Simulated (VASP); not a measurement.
# MoSe₂: band structure

MoSe₂, P6_3/mmc (no. 194), 6 atoms in the cell. PBEsol; PAW potentials Mo_sv, Se (PBE set).

What the run is for: bands; k points a path segment: 32; Route: KPOINTS_OPT.

## Input

INCAR:
```
SYSTEM = MoSe2
ALGO     = Normal         ! electronic algorithm
EDIFF    = 1E-7           ! SCF threshold, eV
EFERMI   = MIDGAP       
ENCUT    = 490            ! plane-wave cutoff, eV
GGA      = PS             ! functional
GGA_COMPAT= .False.      
ISMEAR   = 0              ! smearing method
LASPH    = .True.         ! aspherical terms in the spheres
LCHARG   = .False.        ! write CHGCAR
LMAXMIX  = 4              ! l up to which the mixer works
LREAL    = .False.        ! projectors in reciprocal space
LWAVE    = .False.        ! write WAVECAR
NBANDS   = 52             ! bands
NELM     = 120            ! most SCF steps
PREC     = Accurate       ! precision mode
SIGMA    = 0.03           ! smearing width, eV
```

KPOINTS:
```
Automatic mesh
0
Gamma
  10 10 3
  0 0 0
```

KPOINTS_OPT:
```
path GMKGALHA,LM,KH
32
line-mode
reciprocal
 0.0000000000  0.0000000000  0.0000000000  G
 0.5000000000  0.0000000000  0.0000000000  M

 0.5000000000  0.0000000000  0.0000000000  M
 0.3333333333  0.3333333333  0.0000000000  K

 0.3333333333  0.3333333333  0.0000000000  K
 0.0000000000  0.0000000000  0.0000000000  G

 0.0000000000  0.0000000000  0.0000000000  G
 0.0000000000  0.0000000000  0.5000000000  A

 0.0000000000  0.0000000000  0.5000000000  A
 0.5000000000  0.0000000000  0.5000000000  L

 0.5000000000  0.0000000000  0.5000000000  L
 0.3333333333  0.3333333333  0.5000000000  H

 0.3333333333  0.3333333333  0.5000000000  H
 0.0000000000  0.0000000000  0.5000000000  A

 0.5000000000  0.0000000000  0.5000000000  L
 0.5000000000  0.0000000000  0.0000000000  M

 0.3333333333  0.3333333333  0.0000000000  K
 0.3333333333  0.3333333333  0.5000000000  H
```

POSCAR:
```
MoSe2
1.0
    3.2880000000      0.0000000000      0.0000000000
   -1.6440000000      2.8474915276      0.0000000000
    0.0000000000      0.0000000000     12.9000000000
Mo Se
2 4
Direct
    0.6666666667      0.3333333333      0.7500000000
    0.3333333333      0.6666666667      0.2500000000
    0.6666666667      0.3333333333      0.3750000000
    0.3333333333      0.6666666667      0.8750000000
    0.6666666667      0.3333333333      0.1250000000
    0.3333333333      0.6666666667      0.6250000000
```

Commands:
```
cat potpaw_PBE.64/Mo_sv/POTCAR potpaw_PBE.64/Se/POTCAR > POTCAR
mpirun -np 1 vasp_std > vasp.out
```

## Result

- Smallest gap over path and mesh (eV): 0.812
- Fermi level (eV): 6.887

Limits: PBEsol gaps are mostly well below measured ones.

VASP 6.6.1 took 716 s on 1 core (Intel Xeon Platinum 8488C (Sapphire Rapids)), a shared host.
